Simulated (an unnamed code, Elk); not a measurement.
Code against code: ZnAg (Pm-3m)

```yaml
crystal:
  lattice:
    - [3.15600, 0.00000, 0.00000]
    - [0.00000, 3.15600, 0.00000]
    - [0.00000, 0.00000, 3.15600]
  atoms:
    - { symbol: Zn, position: [0.50000, 0.50000, 0.50000] }
    - { symbol: Ag, position: [0.00000, 0.00000, 0.00000] }
```

Cell and positions are as listed in the database, not relaxed. Both programs use LDA, scalar-relativistic bands, a 8×8×8 mesh for the density and a 16×16×16 mesh for the levels. Elk 11.2.3 with local patches: APW+lo, RKmax 7.5, extra and conduction local orbitals on the fine mesh. The unnamed code: LAPW with a basis error target of 1 meV/atom.

Question: How do the interband spectra along x compare, as means of ε₂ over windows of 3 eV (independent particles; Gaussian lines of σ = 0.15 eV in the unnamed code, Lorentzian lines of half width 0.19 eV in Elk)?

Answer: 

```tsv
window (eV)	Elk	unnamed code	unnamed code/Elk
3 to 6	3.98	3.87	0.97
6 to 9	2.64	2.67	1.01
9 to 12	1.80	1.81	1.00
12 to 15	1.27	1.25	0.99
15 to 18	1.21	1.24	1.02
18 to 21	0.95	0.96	1.00
21 to 24	0.70	0.69	0.98
24 to 27	0.75	0.76	1.01
```

Lorentzian tails move some weight between windows, most of all next to a gap or a strong peak.

Question: And the Drude plasma energy along x?

Answer: Elk's sum at the mesh points (smearing 0.19 eV) gives 9.17 eV, the unnamed code's at the mesh points (smearing 0.027 eV) 10.96 eV, and a sum over the unnamed code's slopes with each state quadratic over its cell 9.31 eV. Sums at mesh points hang on mesh and smearing, so their spread is mostly sampling and not basis.

Limits of these numbers: filled d bands lie too high at this level, so their transitions start too early; these sums move with the mesh, by several per cent and more for small sheets.

Wall times with 2 atoms in the input: LDA band structure in the unnamed code, 2.6 min on one thread of Arm Neoverse V2. The times give a sense of scale. The hosts were shared with other jobs. The unnamed code was a development build.
